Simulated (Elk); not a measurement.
# W (Fm-3m) in Elk: reference runs

Aim: a first look at W with PBEsol, on the cell as given and on a disturbed one.

All numbers are computed with Elk 11.2.3 (patched build); they aren't measurements. Logs are shortened: lines on timing, memory, paths and dates and some standing lists are left out, and cuts for length are marked.

### 1 The structure

Symmetry: Fm-3m, No. 225, cubic system. The conventional cell has a = 4.060 Å, b = 4.060 Å, c = 4.060 Å, α = 90.00°, β = 90.00°, γ = 90.00°. W (site symmetry m-3m) has 12 W at 2.87 Å as nearest neighbours.

This isn't the form of W at room conditions, which is bcc.

### 2 Single point, PBEsol

File elk.in:

```
tasks
  0
  33
  43
  53

xctype
  22

rgkmax
  10.0

gmaxvr
  20.0

lmaxapw
  10

lmaxo
  8

nrmtscf
  1.5

nxlo
  2

lorbcnd
  .true.

nempty
  8

epspot
  1e-06

epsengy
  1e-05

maxscl
  120

stype
  3

swidth
  0.001837466

tforce
  .true.

plot3d
  0 0 0
  1 0 0
  0 1 0
  0 0 1
  15 15 15

tshift
  .false.

sppath
  './'

avec
  0.00000000000 3.83614403299 3.83614403299
  3.83614403299 0.00000000000 3.83614403299
  3.83614403299 3.83614403299 0.00000000000

atoms
  1
  'W.in'
  1
  0.0000000000 0.0000000000 0.0000000000   0.000 0.000 0.000

ngridk
  11 11 11
```

File W.in:

```
 'W'                                        : spsymb
 'tungsten'                                 : spname
  -74.0000                                  : spzn
   335119.8193                              : spmass
  0.232495E-06    2.5400    42.8814    700    : rminsp, rmt, rmaxsp, nrmt
  22                                        : nstsp
   1   0   1   2.00000  T                   : nsp, lsp, ksp, occsp, spcore
   2   0   1   2.00000  T
   2   1   1   2.00000  T
   2   1   2   4.00000  T
   3   0   1   2.00000  T
   3   1   1   2.00000  T
   3   1   2   4.00000  T
   3   2   2   4.00000  T
   3   2   3   6.00000  T
   4   0   1   2.00000  T
   4   1   1   2.00000  T
   4   1   2   4.00000  T
   4   2   2   4.00000  T
   4   2   3   6.00000  T
   4   3   3   6.00000  F
   4   3   4   8.00000  F
   5   0   1   2.00000  F
   5   1   1   2.00000  F
   5   1   2   4.00000  F
   5   2   2   3.00000  F
   5   2   3   1.00000  F
   6   0   1   2.00000  F
   1                                        : apword
    0.1500   0  F                           : apwe0, apwdm, apwve
   0                                        : nlx
   8                                        : nlorb
   0   2                                    : lorbl, lorbord
    0.1500   0  F                           : lorbe0, lorbdm, lorbve
    0.1500   1  F
   1   2                                    : lorbl, lorbord
    0.1500   0  F                           : lorbe0, lorbdm, lorbve
    0.1500   1  F
   2   2                                    : lorbl, lorbord
    0.1500   0  F                           : lorbe0, lorbdm, lorbve
    0.1500   1  F
   3   2                                    : lorbl, lorbord
    0.1500   0  F                           : lorbe0, lorbdm, lorbve
    0.1500   1  F
   3   2                                    : lorbl, lorbord
    0.1500   0  F                           : lorbe0, lorbdm, lorbve
   -1.1774   0  T
   0   2                                    : lorbl, lorbord
    0.1500   0  F                           : lorbe0, lorbdm, lorbve
   -2.8962   0  T
   1   2                                    : lorbl, lorbord
    0.1500   0  F                           : lorbe0, lorbdm, lorbve
   -1.4828   0  T
   2   2                                    : lorbl, lorbord
    0.1500   0  F                           : lorbe0, lorbdm, lorbve
   -0.1560   0  T
```

Potentials or basis: APW+lo converged.

On the command line:

```
> OMP_NUM_THREADS=2 elk
```

INFO.OUT:

```text
┌─────────────────────────┐
│ Elk code version 11.2.3 │
└─────────────────────────┘

All units are atomic (Hartree, Bohr, etc.)

┌─────────────────────────────────────────────────┐
│ Ground-state run starting from atomic densities │
└─────────────────────────────────────────────────┘

Lattice vectors :
   0.000000000       3.836144033       3.836144033
   3.836144033       0.000000000       3.836144033
   3.836144033       3.836144033       0.000000000

Reciprocal lattice vectors :
 -0.8189454375      0.8189454375      0.8189454375
  0.8189454375     -0.8189454375      0.8189454375
  0.8189454375      0.8189454375     -0.8189454375

Unit cell volume      :    112.9053992
Brillouin zone volume :    2.196973885

Muffin-tin inner radius fraction :   0.1000000000E-01

Nuclei treated as point charges

Species : 1 (W)
 parameters loaded from : W.in
 name : tungsten
 nuclear charge    :   -74.00000000
 electronic charge :    74.00000000
 atomic mass :    335119.8193
 muffin-tin radius :    2.540000000
 number of radial points in muffin-tin :   1049
 inner part over the whole radius :   0.9925078822E-02
 number on inner part of muffin-tin    :    758
 approximate nuclear radius :   0.1010025921E-03
 number of mesh points to nuclear radius :    410
 atomic positions (lattice), magnetic fields (Cartesian) :
  1 :   0.00000000  0.00000000  0.00000000    0.00000000  0.00000000  0.00000000

Total number of atoms per unit cell :    1
Total muffin-tin volume :    68.64197317
 ratio of muffin-tin to unit cell volume :   0.6079600592

Spin treatment :
 spin-unpolarised

Number of Bravais lattice symmetries :   48
Number of crystal symmetries         :   48
Crystal has inversion symmetry
Real symmetric eigensolver will be used

k-point grid :     11    11    11
k-point offset :    0.000000000       0.000000000       0.000000000
k-point set is reduced with full crystal symmetry group
Total number of k-points :       56

Muffin-tin radius times maximum |G+k| :    10.00000000
 using average radius
Maximum |G+k| for APW functions       :    3.937007874
Maximum (1/2)|G+k|²                   :    7.750015500
Maximum |G| for potential and density :    20.00000000
Constant for pseudocharge density :   13
 order of it for each species :   20
 order of it for pair densities of each species (exact exchange by exxq0 0: 22) :   19
Radial integration step length :    1

G-vector grid sizes :     35    35    35
Number of G-vectors :    15353

Maximum angular momentum used for
 APW functions            :   10
 outer part of muffin-tin :    8
 inner part of muffin-tin :    2

Total nuclear charge    :   -74.00000000
Total core charge       :    46.00000000
Total valence charge    :    28.00000000
Total excess charge     :    0.000000000
Total electronic charge :    74.00000000

Effective Wigner radius, rₛ :   0.7141642844

Number of empty states         :      8
Total number of valence states :     23
Total number of core states    :     46

Conduction state local-orbitals added automatically
Third-order local-orbitals added for an l without core states : F
Total number of local-orbitals :    133

Exchange-correlation functional :     22     0     0
 PBEsol, Phys. Rev. Lett. 100, 136406 (2008)
 gradient requirement :    1
 generalised gradient approximation (GGA)

Smearing type :    3
[... 16 lines left out ...]

Energies :
 Fermi                       :     0.30429402547453
 sum of occupied eigenvalues :     -9895.9506064459
 electron kinetic            :      18201.200549256
 core electron kinetic       :      17565.797502589
 Coulomb                     :     -34042.763802995
 Coulomb potential           :     -27674.548852174
 nuclear-nuclear             :     -1636.1940859060
 electron-nuclear            :     -37173.604561885
 Madelung                    :     -20205.489376908
 xc potential                :     -422.60230352767
 exchange                    :     -315.27736352609
 correlation                 :     -5.0405201579467
 electron entropic           :    -0.35353708959052E-03
 total energy                :     -16161.881490960

Density of states at Fermi energy :    31.22582522
 (states/Hartree/unit cell)

Estimated indirect band gap :   0.1464903470E-02
 from k-point 10 to k-point 14
Estimated direct band gap   :   0.1384969801E-01
 at k-point 15

Charges :
 core                        :    46.00000000
 valence                     :    28.00000000
 interstitial                :    1.990831409
 muffin-tins (core leakage)
  species : 1 (W)
   atom 1                    :    72.00916859     ( -0.3108380895E-06)
 total in muffin-tins        :    72.00916859
 total calculated charge     :    74.00015094
 total charge                :    74.00000000
 error                       :   0.1509427375E-03

┌─────────────────┐
│ Loop number : 2 │
└─────────────────┘

Energies :
 Fermi                       :     0.30597995431064
 sum of occupied eigenvalues :     -9895.9397031954
 electron kinetic            :      18201.164056793
 core electron kinetic       :      17565.721128139
 Coulomb                     :     -34042.911064683
 Coulomb potential           :     -27674.465577952
 nuclear-nuclear             :     -1636.1940859060
 electron-nuclear            :     -37173.982210588
 Madelung                    :     -20205.678275707
 xc potential                :     -422.63818203717
 exchange                    :     -315.28384998523
 correlation                 :     -5.0405661241308
 electron entropic           :    -0.35425348161817E-03
 total energy                :     -16162.071778252

Density of states at Fermi energy :    31.28394202
 (states/Hartree/unit cell)

Estimated indirect band gap :   0.1460075921E-02
 from k-point 10 to k-point 14
Estimated direct band gap   :   0.1382003855E-01
 at k-point 15

Charges :
 core                        :    46.00000000
 valence                     :    28.00000000
 interstitial                :    1.988916665
 muffin-tins (core leakage)
  species : 1 (W)
   atom 1                    :    72.01108334     ( -0.3119799032E-06)
 total in muffin-tins        :    72.01108334
 total calculated charge     :    74.00015115
 total charge                :    74.00000000
 error                       :   0.1511509039E-03

RMS change in Kohn-Sham potential (target) :   0.1239376907     (  0.1000000000E-05)
Absolute change in total energy (target)   :   0.1902872917     (  0.1000000000E-04)

[... 14 loops left out; their totals and residuals stand in TOTENERGY.OUT and RMSDVS.OUT ...]

┌──────────────────┐
│ Loop number : 17 │
└──────────────────┘

Energies :
 Fermi                       :     0.51363554441226
 sum of occupied eigenvalues :     -9885.1199802905
 electron kinetic            :      18207.091245249
 core electron kinetic       :      17566.550186343
 Coulomb                     :     -34047.896325761
 Coulomb potential           :     -27669.987627557
 nuclear-nuclear             :     -1636.1940859060
 electron-nuclear            :     -37188.418253313
 Madelung                    :     -20212.902511983
 xc potential                :     -422.22359798258
 exchange                    :     -315.53885995750
 correlation                 :     -5.0421039622450
 electron entropic           :    -0.31673199670556E-03
 total energy                :     -16161.386361164

Density of states at Fermi energy :    27.57475950
 (states/Hartree/unit cell)

Estimated indirect band gap :   0.2341636145E-02
 from k-point 14 to k-point 8
Estimated direct band gap   :   0.1226530396E-01
 at k-point 15

Charges :
 core                        :    46.00000000
 valence                     :    28.00000000
 interstitial                :    1.869087132
 muffin-tins (core leakage)
  species : 1 (W)
   atom 1                    :    72.13091287     ( -0.3580925139E-06)
 total in muffin-tins        :    72.13091287
 total calculated charge     :    74.00016173
 total charge                :    74.00000000
 error                       :   0.1617288016E-03

RMS change in Kohn-Sham potential (target) :   0.8279036858E-08 (  0.1000000000E-05)
Absolute change in total energy (target)   :   0.2392944225E-05 (  0.1000000000E-04)

Convergence targets achieved

┌──────────────────┐
│ Loop number : 18 │
└──────────────────┘

Energies :
 Fermi                       :     0.51363554512544
 sum of occupied eigenvalues :     -9885.1199802927
 electron kinetic            :      18207.091245213
 core electron kinetic       :      17566.550186308
 Coulomb                     :     -34047.896325800
 Coulomb potential           :     -27669.987627594
 nuclear-nuclear             :     -1636.1940859060
 electron-nuclear            :     -37188.418253359
 Madelung                    :     -20212.902512003
 xc potential                :     -422.22359791184
 exchange                    :     -315.53885995778
 correlation                 :     -5.0421039622298
 electron entropic           :    -0.31673199716838E-03
 total energy                :     -16161.386361238

Density of states at Fermi energy :    27.57475950
 (states/Hartree/unit cell)

Estimated indirect band gap :   0.2341636389E-02
 from k-point 14 to k-point 8
Estimated direct band gap   :   0.1226530406E-01
 at k-point 15

Charges :
 core                        :    46.00000000
 valence                     :    28.00000000
 interstitial                :    1.869087132
 muffin-tins (core leakage)
  species : 1 (W)
   atom 1                    :    72.13091287     ( -0.3580904959E-06)
 total in muffin-tins        :    72.13091287
 total calculated charge     :    74.00016173
 total charge                :    74.00000000
 error                       :   0.1617287986E-03

┌──────────────────────────────┐
│ Self-consistent loop stopped │
└──────────────────────────────┘

Wrote STATE.OUT

Warning : forces can be off the total's slope at a low rgkmax or by a GGA

Forces :
 species :    1 (W)
  atom :    1
   Hellmann-Feynman          :     0.00000000    0.00000000   -0.00000000
   IBS                       :    -0.00000000   -0.00000000    0.00000000
   total force               :     0.00000000    0.00000000    0.00000000
   total magnitude           :     0.00000000
```

It took 42 s on 2 threads of Arm Neoverse N1, shared host; peak memory 0.1 GiB.

What came out:

| Property | Result |
| --- | --- |
| Free energy | -439773.7265 eV |
| Band gap on the k mesh | none (metal or under the smearing width) |
| Density of states at the Fermi level | 1.01 states/eV per cell |

Levels at points of the mesh, in eV from the Fermi level:
| k point | band 12 | band 13 | band 14 | band 15 | band 16 | band 17 |
| --- | --- | --- | --- | --- | --- | --- |
| (0.00, 0.00, 0.00) | -8.90 | -0.54 | -0.54 | -0.54 | 2.49 | 2.49 |

### 3 Single point, PBEsol (cell strained at random at fixed volume)

File elk.in:

```
tasks
  0

xctype
  22

rgkmax
  10.0

gmaxvr
  20.0

lmaxapw
  10

lmaxo
  10

nrmtscf
  1.5

nxlo
  2

lorbcnd
  .true.

nempty
  8

epspot
  1e-06

epsengy
  1e-05

maxscl
  120

stype
  3

swidth
  0.001837466

tforce
  .true.

sppath
  './'

avec
  0.02253120458 3.79500091580 3.83966270303
  3.83559601241 0.02090792984 3.84128597778
  3.88177336000 3.84280342785 -0.02527130746

atoms
  1
  'W.in'
  1
  -0.0067530000 -0.0087400000 0.0141000000   0.000 0.000 0.000

ngridk
  11 11 11
```

Changes to W.in since step 2:

```diff
@@ -4,3 +4,3 @@
    335119.8193                              : spmass
-  0.232495E-06    2.5400    42.8814    700    : rminsp, rmt, rmaxsp, nrmt
+  0.232495E-06    2.5100    42.8814    700    : rminsp, rmt, rmaxsp, nrmt
   22                                        : nstsp
```

Potentials or basis: APW+lo converged.

On the command line:

```
> OMP_NUM_THREADS=2 elk
```

Wall time 8.5 min (2 threads of Arm Neoverse N1, shared host); peak memory 0.2 GiB.

It converged, with:

```
Free energy                          : -439773.7300 eV
Band gap on the k mesh               : none (metal or under the smearing width)
Density of states at the Fermi level : 0.93 states/eV per cell
```

Levels at points of the mesh, in eV from the Fermi level:
```csv
k point,band 11,band 12,band 13,band 14,band 15,band 16,band 17,band 18
"(0.00, 0.00, 0.00)",-27.78,-8.91,-0.74,-0.57,-0.35,2.38,2.59,12.76
```

 Spin-orbit coupling is left out, which matters for the levels of W.
